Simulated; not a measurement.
A run of the program:

The input input.yaml:

```yaml
crystal:
  lattice:
    - [1.58245, -5.57995, 0.0]
    - [1.58245, 5.57995, 0.0]
    - [0.0, 0.0, 4.9732]
  atoms:
    - { symbol: W, position: [0.09314, 0.90686, 0.5] }
    - { symbol: W, position: [0.90686, 0.09314, 0.0] }
    - { symbol: P, position: [0.298, 0.702, 0.3003] }
    - { symbol: P, position: [0.702, 0.298, 0.8003] }
    - { symbol: P, position: [0.4299, 0.5701, 0.6167] }
    - { symbol: P, position: [0.5701, 0.4299, 0.1167] }
hamiltonian:
  xc: lda
  pseudopotentials: { kind: paw }
kpoints:
  mp_grid: { grid: [9, 9, 6] }
scf:
  occupations: { method: fermi_dirac, width: 0.05 }
output:
  forces: true
  stress: true
  eigenvalues: true
relax:
  f_tol: 0.01
  max_steps: 40
  cell: { stress_tol: 0.05 }
```

Potentials or basis: built-in PAW.

Run with:

```sh
$ dft run input.yaml --threads 2 --pin off --max-ram 5632MiB --backend cpu --events-out ev --progress --plain --runs-dir out
```

Hardware: 2 threads of Arm Neoverse V1, on a shared host.

Task: How long does it take, and how much memory?

Result: Run time: 79 s on 2 threads of Arm Neoverse V1, with other jobs on the host, peak memory 0.49 GiB. Counts: scf iterations 28, plane waves 1683, k points 100, bands 30, ion steps 6.
